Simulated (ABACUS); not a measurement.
Ba2HN:

```xyz
4
Lattice="2.0130 1.1622 6.8310 -2.0130 1.1622 6.8310 0.0000 -2.3244 6.8310" Properties=species:S:1:pos:R:3 pbc="T T T"
Ba    0.0000    0.0000   15.5739
Ba    0.0000    0.0000    4.9191
N     0.0000    0.0000   10.2465
H     0.0000    0.0000    0.0000
```

* Program: ABACUS 3.10.1
* Task: single point
* Functional: PBE
* Potentials or basis: PseudoDojo NC SR 0.4.1 PBE standard
* Cutoff: 1143 eV
* Density cutoff: 4572 eV
* Basis: plane waves
* k mesh: 8 × 8 × 8
* Occupations: fermi-dirac, width 0.05 eV
* Spin: no spin polarisation

On this cell: pressure 0.7 GPa; largest force 0.014 eV/Å; band gap on the k mesh 1.05 eV, indirect (least direct gap 1.37 eV).

The same run follows on a disturbed copy (atoms moved at random, drawn with an rms of 0.05 Å):

```
Ba N H
1.0
     2.01300    1.16221    6.83100
    -2.01300    1.16221    6.83100
     0.00000   -2.32441    6.83100
Ba N H
2 1 1
Cartesian
  -0.0205 -0.0091 15.6022
  -0.0250 0.0090 4.9318
  0.0080 -0.0165 10.2256
  0.0002 0.0314 0.0453
```

What changes?

The energy moves by +2.3 meV/atom; pressure 0.9 GPa; largest force 0.296 eV/Å; band gap on the k mesh 1.05 eV, indirect (least direct gap 1.35 eV).

Forces in eV/Å, atoms in the order of the input:
```
Ba   0.012  0.012 -0.199
Ba   0.003 -0.015  0.003
N   -0.017  0.036  0.293
H    0.003 -0.034 -0.097
```

Stress tensor (GPa, compression positive):
```
 0.82 -0.03 -0.02
-0.03  0.74 -0.06
-0.02 -0.06  1.23
```

Caveats: this release of the barium file is off; spin-orbit coupling is left out, which moves the levels of the heavy elements.

A k mesh can miss the band edges.

Of two timed runs behind this (PBE single point; inputs of 4 atoms), the shorter took 3.8 min of wall time and the longer 17 min, on 4 MPI ranks of Intel Xeon Platinum 8259CL (Skylake/Cascade Lake). Launch command: `OMP_NUM_THREADS=1 mpirun -np 4 abacus > log`. The hosts were shared with other jobs, which can slow a run.
